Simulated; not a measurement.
**Si: energy and pressure over a range of volumes**

Aim: scale the cell of Si up and down at fixed shape and fractional positions, and get the equilibrium volume and bulk modulus with LAPW, PAW and all-electron datasets made for the crystal.

Computed with an electronic-structure code (DFT r²SCAN, scalar-relativistic, unless a step's input says otherwise).

### Step 1. The starting structure

The structure is cubic, space group Fd-3m (No. 227). Conventional cell: a = 5.444 Å, b = 5.444 Å, c = 5.444 Å, α = 90.00°, β = 90.00°, γ = 90.00°. Around Si (site symmetry -43m) lie 4 Si at 2.36 Å.

As a file:

```
Si
1.0
     0.00000    2.72185    2.72185
     2.72185    0.00000    2.72185
     2.72185    2.72185    0.00000
Si
2
Cartesian
  4.0828 4.0828 4.0828
  2.7219 2.7219 2.7219
```

The cell is one relaxed in the Materials Project, used as it stands.

Atoms are numbered in the order of the input: Si1, Si2.

### Step 2. Volume × 0.9405, LAPW

input.yaml reads:

```yaml
crystal:
  lattice:
    - [0.0, 2.6667602745, 2.6667602745]
    - [2.6667602745, 0.0, 2.6667602745]
    - [2.6667602745, 2.6667602745, 0.0]
  atoms:
    - { symbol: Si, position: [0.75, 0.75, 0.75] }
    - { symbol: Si, position: [0.5, 0.5, 0.5] }
kpoints:
  mp_grid: { grid: [10, 10, 10] }
scf:
  occupations: { method: fermi_dirac, width: 0.02 }
hamiltonian:
  xc: r2scan
  pseudopotentials: { kind: all_electron, lapw: { basis_error: 0.0005 } }
output:
  forces: true
  stress: true
  eigenvalues: true
```

Standard output, shortened:

```text
LAPW: plane waves up to 8.206 Å⁻¹, error target 5.0e-4 eV per atom; small_component_spin mean_spin; Si in spheres of 1.155 Å, 12 of its electrons in bands, Dirac shells []
[...]
Pseudopotentials: kind: all_electron
Pseudopotential: Si, LAPW, valence charge 12, Koelling and Harmon's equation, gaussian nucleus
Functional definition: r2SCAN
[...]
Crystal: 2 atoms, lattice volume = 37.930 Å³
Basis set: ecut = 256.5491800171741 eV, 339 PW (Γ), exchange–correlation at level 3
Bands: 16, of which v1, the nominal top of the filled ones, is band 12 counted from 1 (11 counted from 0)
Symmetry: 48 space group operations
Space group: Fd-3m (ITA 227), of the structure as read, at distance tolerance 3.4e-5 Å
k-points: 47 of 1000
[...]
SCF iter   1: F=—  HF=-15791.296888 eV  |F-HF|=—  |Δ(HF+E_count)|=         —  Δρ=4.44e-2  dr2=7.71e-1  dr2_τ=5.20e-2  ethr=3.21e-3  ⟨swp⟩=2.1  Hψ=5311  notcnv=0
[...]
the basis was enlarged: its passes take 2.1 MiB over the memory plan, 1 of 1 planned eigensolver slots
[...]
SCF iter   6: F=-15791.300560 eV  HF=-15791.300560 eV  |F-HF|=4.11e-8  |Δ(HF+E_count)|=   4.63e-6  Δρ=3.02e-6  dr2=2.76e-9  dr2_τ=1.39e-9  ethr=9.19e-10  ⟨swp⟩=3.0  Hψ=2072  notcnv=0
[...]
SCF converged after 6 iterations
Free energy (F): -15791.300560 eV
[...]
E sigma→0 (E₀):  -15791.300560 eV
Fermi energy:    8.363535 eV
[...]
--- Forces (eV/Å), atoms counted from 1 ---
  atom   1  Si    -0.00000000    -0.00000000     0.00000000
  atom   2  Si     0.00000000     0.00000000    -0.00000000
[...]
--- Stress (GPa, compression-positive) ---
        6.780500      -0.000000      -0.000000
       -0.000000       6.780500      -0.000000
       -0.000000      -0.000000       6.780500
  P = ⅓ Tr σ = 6.7805 GPa (67.805 kbar)
--- Band table (eV; the first three rows and the last of 47) ---
  k-point 0: bands = ["-129.5485", "-129.5380", "-83.7001", "-83.7001", "-83.7001", "-83.6778", "-83.6778", "-83.6778", "-4.9004", "8.0337", "8.0337", "8.0337", "10.8002", "10.8002", "10.8002", "12.6912"]
[...]
```

It took 7.1 s on 1 thread, shared host.

Read from it: pressure 6.78 GPa; gap on the k mesh 0.67 eV.

### Step 3. Volume × 0.9405, PAW

Edit input.yaml of step 2 so:

```diff
@@ -14,3 +14,3 @@
   xc: r2scan
-  pseudopotentials: { kind: all_electron, lapw: { basis_error: 0.0005 } }
+  pseudopotentials: { kind: paw }
 output:
@@ -19 +19,2 @@
   eigenvalues: true
+  efg: { contact_densities: true }
```

Standard output, shortened:

```text
[...]
Pseudopotentials: kind: paw
Pseudopotential: Si, paw, valence charge 4, recommended cutoff 500 eV (meta_gga)
Functional definition: r2SCAN
[...]
Crystal: 2 atoms, lattice volume = 37.930 Å³
Basis set: ecut = 500 eV, 941 PW (Γ), exchange–correlation on 120×120×120 points (64 copies of the dense FFT grid, shifted against one another)
Bands: 8, of which v1, the nominal top of the filled ones, is band 4 counted from 1 (3 counted from 0)
Symmetry: 48 space group operations
Space group: Fd-3m (ITA 227), of the structure as read, at distance tolerance 3.4e-5 Å
k-points: 47 of 1000
[...]
SCF iter   1: F=—  HF=-1278.065260 eV  |F-HF|=—  |Δ(HF+E_count)|=         —  Δρ=3.43e-3  dr2=2.72e-3  dr2_τ=1.52e-2  ethr=1.77e-3  ⟨swp⟩=6.1  Hψ=3494  notcnv=0
[...]
E sigma→0 (E₀):  -1278.084292 eV
Fermi energy:    7.071430 eV
[...]
--- Forces (eV/Å), atoms counted from 1 ---
  atom   1  Si     0.00000000    -0.00000000    -0.00000000
  atom   2  Si    -0.00000000    -0.00000000     0.00000000
[...]
--- Stress (GPa, compression-positive) ---
        6.797621      -0.000000       0.000000
       -0.000000       6.797621      -0.000000
       -0.000000       0.000000       6.797621
  P = ⅓ Tr σ = 6.7976 GPa (67.976 kbar)
--- PAW observables at the nuclei: V_zz in 10²¹ V/m², potentials from the cell's mean, atoms counted from 1 ---
  atom   1  Si V_zz =    +0.000000   η = 0.0000   by run symmetry: forbidden
            electrostatic potential = -1358.871802 V   contact ρ = 12788.576714 e/Å³
  atom   2  Si V_zz =    +0.000000   η = 0.0000   by run symmetry: forbidden
            electrostatic potential = -1358.871802 V   contact ρ = 12788.576714 e/Å³
--- Band table (eV; the first three rows and the last of 47) ---
  k-point 0: bands = ["-6.1898", "6.7439", "6.7439", "6.7439", "9.5066", "9.5066", "9.5066", "11.4018"]
[...]
```

Wall time 2.9 s (1 thread, shared host).

Read from it: pressure 6.80 GPa; gap on the k mesh 0.67 eV.

### Step 4. Volume × 0.9405, crystal datasets

Edit input.yaml of step 3 so:

```diff
@@ -14,3 +14,3 @@
   xc: r2scan
-  pseudopotentials: { kind: paw }
+  pseudopotentials: { kind: all_electron, datasets: crystal }
 output:
```

Standard output, shortened:

```text
[...]
Pseudopotentials: kind: all_electron
Pseudopotential: Si, paw, valence charge 4, recommended cutoff 200 eV (normal), Koelling and Harmon's equation, gaussian nucleus
Functional definition: r2SCAN
[...]
Crystal: 2 atoms, lattice volume = 37.930 Å³
Basis set: ecut = 200 eV, 259 PW (Γ), exchange–correlation on 72×72×72 points (27 copies of the dense FFT grid, shifted against one another)
Bands: 8, of which v1, the nominal top of the filled ones, is band 4 counted from 1 (3 counted from 0)
Symmetry: 48 space group operations
Space group: Fd-3m (ITA 227), of the structure as read, at distance tolerance 3.4e-5 Å
k-points: 47 of 1000
[...]
SCF iter   1: F=—  HF=-15791.326194 eV  |F-HF|=—  |Δ(HF+E_count)|=         —  Δρ=4.89e-2  dr2=8.06e-1  dr2_τ=1.61e-2  ethr=8.81e-3  ⟨swp⟩=3.3  Hψ=2523  notcnv=0
[...]
  The terms above E_closure are by the made datasets' own strengths, without shells solved beside the bands.
--- Forces (eV/Å), atoms counted from 1 ---
  atom   1  Si     0.00000000     0.00000000     0.00000000
  atom   2  Si    -0.00000000     0.00000000     0.00000000
[...]
--- Stress (GPa, compression-positive) ---
        6.774342       0.000000       0.000000
        0.000000       6.774342      -0.000000
        0.000000       0.000000       6.774342
  P = ⅓ Tr σ = 6.7743 GPa (67.743 kbar)
--- PAW observables at the nuclei: V_zz in 10²¹ V/m², potentials from the cell's mean, atoms counted from 1 ---
  atom   1  Si V_zz =    -0.000000   η = 0.0000   by run symmetry: forbidden
            electrostatic potential = -1359.325095 V   contact ρ = 12794.118880 e/Å³
  atom   2  Si V_zz =    -0.000000   η = 0.0000   by run symmetry: forbidden
            electrostatic potential = -1359.325095 V   contact ρ = 12794.118880 e/Å³
--- Band table (eV; the first three rows and the last of 47) ---
  k-point 0: bands = ["-4.9002", "8.0337", "8.0337", "8.0337", "10.8002", "10.8002"]
[...]
```

It took 2.8 s on 1 thread, shared host.

In short: pressure 6.77 GPa; gap on the k mesh 0.67 eV.

### Step 5. Volume × 0.98, LAPW

input.yaml reads:

```yaml
crystal:
  lattice:
    - [0.0, 2.7035831784, 2.7035831784]
    - [2.7035831784, 0.0, 2.7035831784]
    - [2.7035831784, 2.7035831784, 0.0]
  atoms:
    - { symbol: Si, position: [0.75, 0.75, 0.75] }
    - { symbol: Si, position: [0.5, 0.5, 0.5] }
kpoints:
  mp_grid: { grid: [10, 10, 10] }
scf:
  occupations: { method: fermi_dirac, width: 0.02 }
hamiltonian:
  xc: r2scan
  pseudopotentials: { kind: all_electron, lapw: { basis_error: 0.0005 } }
output:
  forces: true
  stress: true
  eigenvalues: true
```

Standard output, shortened:

```text
LAPW: plane waves up to 8.040 Å⁻¹, error target 5.0e-4 eV per atom; small_component_spin mean_spin; Si in spheres of 1.171 Å, 12 of its electrons in bands, Dirac shells []
[...]
Pseudopotentials: kind: all_electron
Pseudopotential: Si, LAPW, valence charge 12, Koelling and Harmon's equation, gaussian nucleus
Functional definition: r2SCAN
[...]
Crystal: 2 atoms, lattice volume = 39.523 Å³
Basis set: ecut = 246.27986145054652 eV, 331 PW (Γ), exchange–correlation at level 3
Bands: 16, of which v1, the nominal top of the filled ones, is band 12 counted from 1 (11 counted from 0)
Symmetry: 48 space group operations
Space group: Fd-3m (ITA 227), of the structure as read, at distance tolerance 3.4e-5 Å
k-points: 47 of 1000
[...]
SCF iter   1: F=—  HF=-15791.335700 eV  |F-HF|=—  |Δ(HF+E_count)|=         —  Δρ=4.21e-2  dr2=7.20e-1  dr2_τ=3.83e-2  ethr=2.99e-3  ⟨swp⟩=2.1  Hψ=5310  notcnv=0
[...]
the search or the solves at the SCF's close seem to have found levels that the self-consistency loop had missed (the run counts 1). By its estimate they hold under 1e-12 electrons; where the run keeps them, the occupations were computed again with them
SCF converged after 6 iterations
Free energy (F): -15791.343733 eV
[...]
E sigma→0 (E₀):  -15791.343733 eV
Fermi energy:    7.899911 eV
[...]
--- Forces (eV/Å), atoms counted from 1 ---
  atom   1  Si    -0.00000000     0.00000000    -0.00000000
  atom   2  Si    -0.00000000     0.00000000    -0.00000000
[...]
--- Stress (GPa, compression-positive) ---
        2.073028       0.000000      -0.000000
        0.000000       2.073028      -0.000000
       -0.000000      -0.000000       2.073028
  P = ⅓ Tr σ = 2.0730 GPa (20.730 kbar)
--- Band table (eV; the first three rows and the last of 47) ---
  k-point 0: bands = ["-130.1166", "-130.1079", "-84.2691", "-84.2691", "-84.2691", "-84.2502", "-84.2502", "-84.2502", "-5.0976", "7.5333", "7.5333", "7.5333", "10.2842", "10.2842", "10.2842", "11.6740"]
[...]
```

Run time: 5.8 s. Hardware: 1 thread, shared host.

This run gives: pressure 2.07 GPa; gap on the k mesh 0.75 eV.

### Step 6. Volume × 0.98, PAW

Edit input.yaml of step 5 so:

```diff
@@ -14,3 +14,3 @@
   xc: r2scan
-  pseudopotentials: { kind: all_electron, lapw: { basis_error: 0.0005 } }
+  pseudopotentials: { kind: paw }
 output:
@@ -19 +19,2 @@
   eigenvalues: true
+  efg: { contact_densities: true }
```

Standard output, shortened:

```text
[...]
Pseudopotentials: kind: paw
Pseudopotential: Si, paw, valence charge 4, recommended cutoff 500 eV (meta_gga)
Functional definition: r2SCAN
[...]
Crystal: 2 atoms, lattice volume = 39.523 Å³
Basis set: ecut = 500 eV, 965 PW (Γ), exchange–correlation on 120×120×120 points (64 copies of the dense FFT grid, shifted against one another)
Bands: 8, of which v1, the nominal top of the filled ones, is band 4 counted from 1 (3 counted from 0)
Symmetry: 48 space group operations
Space group: Fd-3m (ITA 227), of the structure as read, at distance tolerance 3.4e-5 Å
k-points: 47 of 1000
[...]
SCF iter   1: F=—  HF=-1278.111266 eV  |F-HF|=—  |Δ(HF+E_count)|=         —  Δρ=3.19e-3  dr2=2.82e-3  dr2_τ=1.31e-2  ethr=1.77e-3  ⟨swp⟩=6.1  Hψ=3472  notcnv=0
[...]
E sigma→0 (E₀):  -1278.127605 eV
Fermi energy:    6.658687 eV
[...]
--- Forces (eV/Å), atoms counted from 1 ---
  atom   1  Si    -0.00000000    -0.00000000     0.00000000
  atom   2  Si    -0.00000000     0.00000000     0.00000000
[...]
--- Stress (GPa, compression-positive) ---
        2.075229       0.000000       0.000000
        0.000000       2.075229      -0.000000
       -0.000000       0.000000       2.075229
  P = ⅓ Tr σ = 2.0752 GPa (20.752 kbar)
--- PAW observables at the nuclei: V_zz in 10²¹ V/m², potentials from the cell's mean, atoms counted from 1 ---
  atom   1  Si V_zz =    +0.000000   η = 0.0000   by run symmetry: forbidden
            electrostatic potential = -1358.203252 V   contact ρ = 12788.823216 e/Å³
  atom   2  Si V_zz =    +0.000000   η = 0.0000   by run symmetry: forbidden
            electrostatic potential = -1358.203252 V   contact ρ = 12788.823216 e/Å³
--- Band table (eV; the first three rows and the last of 47) ---
  k-point 0: bands = ["-6.3361", "6.2940", "6.2940", "6.2940", "9.0418", "9.0418", "9.0418", "10.4341"]
[...]
```

Wall time 3 s (1 thread, shared host).

This run gives: pressure 2.08 GPa; gap on the k mesh 0.74 eV.

(Part 1 of 2 ends here.)
